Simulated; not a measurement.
Cs₂O₂ (Immm) from a database of computed structures, relaxed with r2SCAN: it is orthorhombic, Immm (No. 71); conventional cell a = 4.316 Å, b = 6.456 Å, c = 7.548 Å, 26.29 Å³ an atom. Cs is surrounded by 6 O at 2.94–3.13 Å; O is surrounded by 1 O at 1.50 Å and 6 Cs at 2.94–3.13 Å. One-shot G0W0@r2SCAN on a 4×4×4 mesh (contour deformation, no spin-orbit coupling), from an r2SCAN gap of 2.283 eV over the mesh points (the G0W0 gap is direct on the mesh); the number N of bands summed and the screening cutoff rise together. Spin-unpolarised throughout; all numbers are computed.

| N | cutoff (eV) | 1000/N | G0W0 gap (eV) |
| --- | --- | --- | --- |
| 185 | 80 | 5.405 | 3.175 |
| 410 | 140 | 2.439 | 3.349 |

**Question.** Lay a straight line in 1000/N through these rows.

**Answer.** The slope is -0.0587 eV per unit of 1000/N and the intercept 3.492 eV.

**Question.** Predict the gap at N = 741 (210 eV).

**Answer.** 3.492 + (-0.0587) × 1.350 = 3.413 eV; the run gives 3.505 eV, +0.092 eV from the line.

**Question.** With that run's result added, what limit do the last two rows suggest?

**Answer.** Their slope is (3.505 − 3.349)/(1.350 − 2.439) = -0.1433, which meets 1/N = 0 at 3.70 eV, against 3.492 eV from the first line. The slope steepens, so 1/N isn't yet asymptotic and the true limit probably lies higher still; the k mesh isn't extrapolated.

Spin-orbit coupling is left out.

Time and hardware: 3 timed runs behind this (inputs of 4 atoms) took 68 s to 17 min of wall time each, on 2 threads of Intel Xeon Platinum 8375C (Ice Lake). Launch command: `dft run input.yaml --threads 2 --pin off --max-ram 3686MiB --backend cpu --events-out ev --progress --plain --runs-dir out`. The hosts were shared, and the program was a development build.
